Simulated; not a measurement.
A run of the program is set up as follows.

input.yaml

```yaml
crystal:
  lattice:
    - [-1.8418260314, 1.8418260314, 9.3584356443]
    - [1.8418260314, -1.8418260314, 9.3584356443]
    - [1.8418260314, 1.8418260314, -9.3584356443]
  atoms:
    - { symbol: Hf, position: [0.508177, 0.494635, 0.000837] }
    - { symbol: Hf, position: [0.09865, 0.091268, 0.004134] }
    - { symbol: Hf, position: [0.911419, 0.906205, 0.000248] }
    - { symbol: Te, position: [0.663361, 0.662097, 0.001756] }
    - { symbol: Te, position: [0.345179, 0.337816, 0.012053] }
hamiltonian:
  xc: pbe
  pseudopotentials: { kind: paw }
kpoints:
  mp_grid: { grid: [10, 10, 10] }
scf:
  occupations: { method: fermi_dirac, width: 0.05 }
output:
  forces: true
  stress: true
  eigenvalues: true
```

Potentials or basis: built-in PAW.

Command:

```console
$ dft run input.yaml --threads 2 --pin off --max-ram 5120MiB --backend cpu --events-out ev --progress --plain --runs-dir out
```

(1) Predict the largest force.

(2) What does it give for the pressure?

(3) Predict the band gap on the k mesh.

## Answers

(1) 0.419 eV/Å.

(2) 1.3 GPa.

(3) none (metal or under the smearing width).

Timing: the PBE single point behind this (5 atoms in its input) took 3.6 min of wall time on 2 threads of Arm Neoverse V1, with a peak memory of 2.6 GiB. The host was shared, so the time is rough. The program was a development build.
